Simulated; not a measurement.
A 4-atom cell of ScCuS₂ started from a crystallographic database, relaxed with r2SCAN. The symmetry is P3m1 (No. 156, trigonal); a = 3.734 Å, c = 5.998 Å in the conventional setting, 18.10 Å³ an atom. Sc has 6 S at 2.54–2.66 Å; Cu has 4 S at 2.26–2.31 Å; S has 1 Cu at 2.26 Å and 3 Sc at 2.54 Å; S has 3 Cu at 2.31 Å and 3 Sc at 2.66 Å.

```
Sc Cu S
1.0
     3.73371    0.00000    0.00000
    -1.86686    3.23349    0.00000
     0.00000    0.00000    5.99841
Sc Cu S
1 1 2
Direct
  0.00000 0.00000 0.00232
  0.33333 0.66667 0.40127
  0.33333 0.66667 0.77797
  0.66667 0.33333 0.26124
```

The questions ask for values computed with an electronic-structure code on this geometry. No spin polarisation and no zero-point or thermal motion.

Given (12×12×4 mesh): With LDA the valence top lies at Γ and the conduction bottom at L, 0.77 eV higher; the smallest vertical gap, at Γ, is 1.44 eV.

Question: What does r2SCAN give for the gap (12×12×4 mesh)?

Answer: The r2SCAN gap is indirect, 1.08 eV (Γ to L), below the direct gap of 1.74 eV at Γ. The gap differs by +0.31 eV from LDA's.

Question: How does the gap change from LDA to DDH-PBE0 (6×6×4)?

Answer: With DDH-PBE0 the valence top lies at Γ and the conduction bottom at L, 1.46 eV higher; the smallest vertical gap, at Γ, is 2.17 eV. The share of exact exchange is 0.094. The gap differs by +0.69 eV from LDA's.

Question: Order these levels by the gap that they give, smallest first.
A. PBE
B. PBE0
C. LC-ωPBE
D. LDA
E. HSE06
F. r2SCAN
G. DDH-PBE0
H. Hartree-Fock

Answer: D (0.77 eV), A (0.85 eV), F (1.08 eV), G (1.46 eV), E (1.88 eV), B (2.56 eV), C (6.44 eV), H (8.82 eV).

Question: Roughly how does the cost of the LC-ωPBE run (6×6×4) compare with r2SCAN's (12×12×4)?

Answer: About 7 times as much (2 core-minutes against 17 core-seconds, on a shared machine).

The meshes of the hybrids are coarse, so their gaps aren't converged to the digits shown.
